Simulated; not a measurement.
input.yaml

```yaml
crystal:
  lattice:
    - [1.6300445796, 0.9411066768, 4.71567618]
    - [-1.6300445796, 0.9411066768, 4.71567618]
    - [0.0, -1.8822133536, 4.71567618]
  atoms:
    - { symbol: Mg, position: [0.0276066069, -0.0276066069, 0.0] }
    - { symbol: C, position: [0.5, 0.5, 0.5] }
    - { symbol: "N", position: [0.41340268, 0.41340268, 0.41340268] }
    - { symbol: "N", position: [0.58659732, 0.58659732, 0.58659732] }
basis:
  ecutwfc: 420
kpoints:
  mp_grid: { grid: [9, 9, 9] }
hamiltonian:
  xc: pbesol
scf:
  occupations: { method: gaussian, width: 0.02 }
output:
  forces: true
  stress: true
  eigenvalues: true
```

Run as
```bash
dft run input.yaml --threads 1 --pin off --max-ram 1331MiB --backend cpu --events-out ev --progress --plain --runs-dir out
```

The calculation used DFT PBEsol, scalar-relativistic, plane waves, PAW.

Abridged output:

```
Pseudopotentials: kind: paw
Pseudopotential: Mg, paw, valence charge 10, recommended cutoff 420 eV (normal)
Pseudopotential: C, paw, valence charge 4, recommended cutoff 420 eV (normal)
Pseudopotential: N, paw, valence charge 5, recommended cutoff 420 eV (normal)
Functional definition: PBEsol
Crystal: 4 atoms, lattice volume = 43.404 Å³
Basis set: ecut = 420 eV, 861 PW (Γ), FFT grids on a1−a3, a2−a3, a3, exchange–correlation on 48×48×72 points (8 copies of the dense FFT grid, shifted against one another)
Bands: 16, of which v1, the nominal top of the filled ones, is band 12 counted from 1 (11 counted from 0)
Symmetry: 2 space group operations
Space group: C2 (ITA 5), of the structure as read, at distance tolerance 3.5e-5 Å
k-points: 205 of 729 (time reversal used)
Initial density: superposition of atomic densities (neutral atoms: chi_scale 0, normalization atom), corrected by the library's trained network
Initial wavefunctions: pseudopotential atomic-orbital guess
Functional: x = pbesol(κ = 0.804, μ = 0.12345679), c = pbesol(β = 0.046)
SCF iter   1: F=—  HF=-2918.297315 eV  |F-HF|=—  |Δ(HF+E_count)|=         —  Δρ=7.64e-3  dr2=2.75e-2  ethr=1.77e-3  ⟨swp⟩=6.3  Hψ=17355  notcnv=0
SCF iter   2: F=—  HF=-2918.289513 eV  |F-HF|=—  |Δ(HF+E_count)|=   7.80e-3  Δρ=1.55e-3  dr2=8.37e-4  ethr=1.14e-4  ⟨swp⟩=2.0  Hψ=6661  notcnv=0
SCF iter   3: F=—  HF=-2918.289549 eV  |F-HF|=—  |Δ(HF+E_count)|=   3.62e-5  Δρ=7.73e-4  dr2=1.60e-4  ethr=3.49e-6  ⟨swp⟩=3.0  Hψ=6613  notcnv=0
SCF iter   4: F=—  HF=-2918.289659 eV  |F-HF|=—  |Δ(HF+E_count)|=   1.10e-4  Δρ=4.65e-4  dr2=1.09e-4  ethr=6.67e-7  ⟨swp⟩=2.0  Hψ=4920  notcnv=0
SCF iter   5: F=—  HF=-2918.289655 eV  |F-HF|=—  |Δ(HF+E_count)|=   4.27e-6  Δρ=1.05e-4  dr2=2.49e-6  ethr=4.56e-7  ⟨swp⟩=2.3  Hψ=4696  notcnv=0
SCF iter   6: F=—  HF=-2918.289658 eV  |F-HF|=—  |Δ(HF+E_count)|=   2.91e-6  Δρ=1.53e-5  dr2=3.30e-8  ethr=4.17e-10  ⟨swp⟩=3.7  Hψ=14486  notcnv=0
SCF iter   7: F=-2918.289658 eV  HF=-2918.289658 eV  |F-HF|=5.38e-10  |Δ(HF+E_count)|=   8.06e-8  Δρ=1.82e-6  dr2=9.99e-10  ethr=1.37e-10  ⟨swp⟩=2.0  Hψ=11408  notcnv=0
SCF 1 converged in 7 iterations: F = -2918.289658 eV  dr2 = 9.99e-10
SCF converged after 7 iterations
Free energy (F): -2918.289658 eV
Harris-Foulkes:  -2918.289658 eV  (|F-HF|=5.38e-10)
Internal energy: -2918.289658 eV  (E = F + TS)
E sigma→0 (E₀):  -2918.289658 eV
Fermi energy:    7.456604 eV
--- Per-component energies (eV) ---
  E_band       = -371.244140
  E_kinetic    = 428.656871
  E_local      = -2209.322883  (includes V_loc(G=0)·N_el)
  E_nonlocal   = 216.793585
  E_hartree    = 756.106220
  E_xc         = -194.346961
  E_vxc        = -246.960178  (∫ρ·V_xc dr)
  E_paw        = -622.327755  (= ΣΔE_a)
  E_vpaw       = -72.625468  (= ΣTr[D̂ρ^β])
  E_aug_tail   = 0.000202  (compensation charges beyond the density's cutoff)
  E_ewald      = -1293.985097
  E_core_change = 0.136160  (= ΣΔE_core)
  E_smearing   =  0.000000  (= −TS)
--- Forces (eV/Å), atoms counted from 1 ---
  atom   1  Mg    -0.46191170     0.00000000     0.00000000
  atom   2  C      0.02955284     0.00000000     0.00000000
  atom   3  N      0.21617703    -0.03535289    -0.34409662
  atom   4  N      0.21617703     0.03535289     0.34409662
--- Stress (GPa, compression-positive) ---
        0.326284       0.000000       0.000000
        0.000000       0.047827      -0.334692
        0.000000      -0.334692       3.300404
  P = ⅓ Tr σ = 1.2248 GPa (12.248 kbar)
--- Band table (eV; the first three rows and the last of 205) ---
  k-point 0: bands = ["-67.8411", "-34.8024", "-34.7730", "-34.7717", "-12.8046", "-10.4746", "-2.5904", "1.7929", "1.8572", "1.8587", "5.0550", "5.0622", "9.6982", "12.7960", "12.8002", "13.4285"]
  k-point 1: bands = ["-67.8409", "-34.8020", "-34.7746", "-34.7737", "-12.7413", "-10.4526", "-2.4708", "1.4867", "1.7580", "1.7993", "4.7689", "4.9820", "10.1925", "12.2638", "12.7843", "13.8725"]
  k-point 2: bands = ["-67.8404", "-34.8008", "-34.7818", "-34.7754", "-12.5752", "-10.3960", "-2.1434", "0.6639", "1.6357", "1.6555", "4.1688", "4.7872", "11.0423", "11.4297", "12.7312", "14.7715"]
  k-point 204: bands = ["-67.8409", "-34.8021", "-34.7756", "-34.7726", "-12.5507", "-10.8093", "-1.3782", "0.4958", "1.3366", "1.6199", "5.2678", "5.4860", "10.5749", "11.6676", "12.0019", "14.1277"]
```

The run converged.

Cost: the PBEsol single point behind this (4 atoms in its input) took 23 s of wall time on one thread (processor not recorded). The program was a development build.
